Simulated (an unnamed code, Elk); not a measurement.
## BiSe: computed DOS

```xyz
2
Lattice="0.0000 2.9950 2.9950 2.9950 0.0000 2.9950 2.9950 2.9950 0.0000" Properties=species:S:1:pos:R:3 pbc="T T T"
Bi    0.0000    0.0000    0.0000
Se    2.9950    2.9950    2.9950
```

The geometry is COD entry 9008603, unchecked; take it as a test cell.

Spin–orbit coupling is left out, though it moves levels of the heavy atoms by tenths of an eV or more.

Method: DFT, TB-mBJ exchange potential with LDA correlation, all-electron APW+lo, Dirac cores, scalar-relativistic bands (Elk 11.2.3 with local patches).

Sampling and basis: a Γ-centred 7×7×7 k mesh, Fermi–Dirac smearing of 0.0272 eV, R·Kmax = 8 on the mean sphere radius, lmax = 10, no spin polarisation; the energy settled, though the test on the potential was never met; the unnamed code's LAPW agrees with Elk's plain run of this crystal in finding no gap (where the two part, Elk's levels and gaps are left out).

(1) Which of the resolved shells contributes most within 0.3 eV of the Fermi level?

(2) Tabulate the density of states.

Results:

(1) Bi p, with 43 % of all states there; Se p follows with 11 %.

(2) States per eV and cell, averaged over 0.6 eV, from -5.5 to 3.5 eV, with energies (bin centres) from the Fermi level; empty bins are left out. The partial columns, the largest 4 alone, are parts inside the muffin-tin spheres by angular momentum, or the part between the spheres (interstitial), summed over atoms of an element.
```csv
E (eV),total,interstitial,Se p,Bi p,Se d
-5.3,1.19,0.49,0.44,0.22,0.00
-4.8,1.77,0.69,0.72,0.30,0.01
-4.2,1.96,0.71,0.87,0.29,0.01
-3.6,1.86,0.63,0.91,0.21,0.01
-3.0,1.80,0.58,0.86,0.16,0.01
-2.4,0.76,0.24,0.35,0.06,0.00
-1.9,0.01,0.00,0.00,0.00,0.00
-0.7,0.19,0.07,0.02,0.07,0.00
-0.1,1.42,0.52,0.15,0.60,0.04
0.5,1.53,0.53,0.18,0.68,0.06
1.0,1.28,0.42,0.20,0.54,0.05
1.6,1.40,0.46,0.28,0.54,0.05
2.2,1.70,0.59,0.37,0.60,0.07
2.8,1.43,0.49,0.38,0.44,0.06
3.3,1.07,0.33,0.34,0.32,0.04
```

Time and hardware: 3 timed runs behind this (inputs of 2 atoms; 1 unconverged or failed), on one thread of Arm Neoverse V1 (where recorded). Among them: unnamed code, 32 s. The times give a sense of scale. Some hosts were shared, so the times are rough. The unnamed code was a development build.
